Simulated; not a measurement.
# HgSe under changes of volume

One of the cells (24.506 Å³/atom); the others are scaled copies at fixed shape and fractional positions:

```
Hg Se
1.0
     0.00000    2.90461    2.90461
     2.90461    0.00000    2.90461
     2.90461    2.90461    0.00000
Hg Se
1 1
Direct
  0.00000 0.00000 0.00000
  0.50000 0.50000 0.50000
```

Measurements of this composition are mostly on another form, of space group No. 216.

- Program: an electronic-structure code
- Functional: PBE0
- Potentials or basis: built-in PAW
- Cutoff: 420 eV (not typed: the program's choice for these potentials)
- k mesh: 4 × 4 × 4
- Occupations: fermi-dirac, width 0.05 eV
- Spin: no spin polarisation

```csv
volume (Å³/atom),energy over the lowest point (meV/atom),pressure (GPa)
23.035,?,?
23.525,0.00,0.6
24.015,0.32,-0.8
24.506,4.60,-2.0
24.996,12.42,-3.1
25.486,23.31,-4.0
25.976,37.01,-4.9
```

Problem. What does the run at 23.035 Å³/atom give?

Solution. Energy over the lowest point 4.26 meV/atom; pressure 2.2 GPa.

Worked out: A Birch-Murnaghan fit of order 3 (a polynomial in V^(-2/3)) to the other rows has its minimum at 23.73 Å³/atom with B0 = V·E''(V) = 67 GPa and B' = 4.8. It gives 4.14 meV/atom at 23.035 Å³/atom, against the run's 4.26, and -dE/dV = 2.1 GPa, against 2.2.

Energies are extrapolated to zero smearing.

Caveats: all runs use coarse meshes; the PAW data sets come from PBE, with cores solved anew for the run's functional, which leaves a small shift of forces and pressure; the thresholds are loose for stress.

Run times: 7 timed runs behind this (PBE0 single point; inputs of 2 atoms) took 10 to 11 s of wall time each (median 11 s), on 2 threads of Arm Neoverse V1. Launch command: `dft run input.yaml --threads 2 --pin off --max-ram 5632MiB --backend cpu --events-out ev --progress --plain --runs-dir out`. The hosts were shared, and the program was a development build.
